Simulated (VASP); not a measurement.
## SiRu: phonons with PBEsol

SiRu:

```
Si Ru
1.0
     2.91037    0.00000    0.00000
     0.00000    2.91037    0.00000
     0.00000    0.00000    2.91037
Si Ru
1 1
Direct
  0.50000 0.50000 0.50000
  0.00000 0.00000 0.00000
```

The cell comes from a database or a generator and needn't be the stable form of this composition.

```
Program                : VASP 6.6.1
Task                   : phonons
Functional             : PBEsol
Potentials or basis    : VASP PAW PBE potentials, release 64 (Si, Ru_pv)
Cutoff                 : 520 eV
k mesh                 : 14 × 14 × 14
Occupations            : fermi-dirac, width 0.15 eV
Spin                   : no spin polarisation
Dipole correction      : no
Further INCAR settings : ALGO = Fast; EDIFF = 1e-08; NBANDS = 16; IBRION = 8; NSW = 1
```

- Highest phonon frequency at Γ, LO-TO splitting left out: 245 cm⁻¹

Phonon frequencies in cm⁻¹ (negative: imaginary):
```
              q point        frequencies
(0.000, 0.000, 0.000)  0 0 0 245 245 245
```

Wall time 3.4 min on 1 thread of Intel(R) Xeon(R) Platinum 8488C (Sapphire Rapids) (shared host), peak memory 0.38 GiB.
